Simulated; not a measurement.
Input and command of a plane-wave DFT calculation:

```yaml
crystal:
  lattice:
    - [3.6058628441, 0.0, 0.0]
    - [-1.8029314221, 3.1227688256, 0.0]
    - [0.0, 0.0, 5.7703877486]
  atoms:
    - { symbol: Hf, position: [-0.0252556362, -0.0184884089, -0.0100053982] }
    - { symbol: S, position: [0.6666666667, 0.3333333333, 0.7476059866] }
    - { symbol: S, position: [0.3333333333, 0.6666666667, 0.2523940134] }
basis:
  ecutwfc: 420
kpoints:
  mp_grid: { grid: [12, 12, 6] }
hamiltonian:
  xc: pbe
  dispersion: d3bj
scf:
  occupations: { method: gaussian, width: 0.05 }
output:
  forces: true
  stress: true
  eigenvalues: true
  write_density: true
  write_potential: true
  elf: true
  volumetric_format: npy
```

```bash
dft run input.yaml --threads 1 --pin off --max-ram 2560MiB --backend cpu --events-out ev --progress --plain --runs-dir out
```

Processor: AMD EPYC 9R45 96-Core Processor (Zen 5), 1 thread, on a host shared with other jobs.

Q: How long does it run, and how much memory does it take?

A: About 19 s on 1 thread of AMD EPYC 9R45 96-Core Processor (Zen 5), on a shared host, peak memory 0.85 GiB. It solves 23 bands at 436 k points (the mesh reduced by the symmetry that the task leaves, which can be less than the crystal's) with about 1243 plane waves, in 7 SCF iterations.
